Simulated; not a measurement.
Crystal: RbLuS2.

```xyz
4
Lattice="1.9955 1.1521 7.6127 -1.9955 1.1521 7.6127 0.0000 -2.3042 7.6127" Properties=species:S:1:pos:R:3 pbc="T T T"
Lu    0.0000    0.0000   11.4190
Rb    0.0000    0.0000    0.0000
S     0.0000    0.0000   17.5784
S     0.0000    0.0000    5.2596
```

- Program: an electronic-structure code
- Task: single point
- Functional: PBE
- Potentials or basis: built-in PAW
- Cutoff: 420 eV (not typed: the program's choice for these potentials)
- k mesh: 8 × 8 × 8
- Occupations: fermi-dirac, width 0.05 eV
- Spin: no spin polarisation

On this cell: pressure 0.4 GPa; largest force 0.065 eV/Å; band gap on the k mesh 2.30 eV, indirect (least direct gap 3.08 eV).

The same run follows on a disturbed copy (atoms moved at random, drawn with an rms of 0.05 Å):

```xyz
4
Lattice="1.9955 1.1521 7.6127 -1.9955 1.1521 7.6127 0.0000 -2.3042 7.6127" Properties=species:S:1:pos:R:3 pbc="T T T"
Lu    0.0277   -0.0144   11.4221
Rb    0.0060    0.0010   -0.0521
S     0.0112   -0.0320   17.5650
S     0.0038   -0.0149    5.2968
```

What changes?

The energy moves by +4.2 meV/atom; pressure 0.1 GPa; largest force 0.365 eV/Å; band gap on the k mesh 2.27 eV, indirect (least direct gap 3.06 eV).

Forces on the atoms (eV/Å):
```
Lu  -0.073 -0.035 -0.062
Rb   0.003 -0.031  0.198
S    0.017  0.071  0.226
S    0.052 -0.005 -0.361
```

Stress tensor (GPa, compression positive):
```
 0.04  0.01  0.05
 0.01  0.10 -0.14
 0.05 -0.14  0.18
```

Caveats: spin-orbit coupling is left out, which moves the levels of the heavy elements.

A k mesh can miss the band edges.

Run times: of two timed runs behind this (PBE single point; inputs of 4 atoms), the shorter needed 9.9 s of wall time and the longer 38 s, on 2 threads of Intel Xeon at 2.7 GHz. Launch command: `dft run input.yaml --threads 2 --pin off --max-ram 5120MiB --backend cpu --events-out ev --progress --plain --runs-dir out`. The hosts were shared with other jobs. The program was a development build.
